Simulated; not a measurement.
Crystal: GdSi2Rh2.

```xyz
5
Lattice="-2.0271 2.0271 5.0064 2.0271 -2.0271 5.0064 2.0271 2.0271 -5.0064" Properties=species:S:1:pos:R:3 pbc="T T T"
Gd    0.0000    0.0000    0.0000
Rh    2.0271    0.0000    2.5032
Rh    0.0000    2.0271    2.5032
Si    0.0000    0.0000    3.7735
Si    0.0000    0.0000    6.2393
```

The cell is a database's computed one.

Base run:

- Program: an electronic-structure code
- Functional: r2SCAN
- Potentials or basis: built-in PAW
- Cutoff: 500 eV
- Density cutoff: 2000 eV
- k mesh: 7 × 7 × 7
- Occupations: fermi-dirac, width 0.05 eV
- Spin: non-collinear spin, ferromagnetic start, spin-orbit coupling
- Starting moments: [[4.041, 4.041, 4.041], [0.346, 0.346, 0.346], [0.346, 0.346, 0.346], [0.0, 0.0, 0.0], [0.0, 0.0, 0.0]] μB

Its results: band gap on the k mesh none (metal or under the smearing width); pressure -0.3 GPa; net moment 7.27 μB per cell; largest force 0.091 eV/Å.

Task: The run is repeated on the same cell with these changes: functional from r2SCAN to LDA; cutoff from 500 eV to 420 eV; density cutoff from 2000 eV to 1680 eV. What comes out?

Result: Band gap on the k mesh none (metal or under the smearing width); pressure -6.9 GPa; net moment 7.04 μB per cell; largest force 0.230 eV/Å.

Caveats: without U or exact exchange the f levels are misplaced, which can close gaps and shift moments and volumes; the PAW data sets come from PBE, with cores solved anew for the run's functional, which leaves a small shift of forces and pressure; the magnetic or orbital state may not be the lowest (some runs).

Not every run made on this cell is shown here.

Wall times with 5 atoms in the input: LDA band structure with spin-orbit coupling, 4.3 min on 2 threads of Intel Xeon Platinum 8488C (Sapphire Rapids); r2SCAN band structure with spin-orbit coupling, 5.1 min on 2 threads of Intel Xeon 6975P-C (Granite Rapids). Launch command: `dft run input.yaml --threads 2 --pin off --max-ram 5632MiB --backend cpu --events-out ev --progress --plain --runs-dir out`. Each time covers all that its run computed. The hosts were shared with other jobs. The program was a development build.
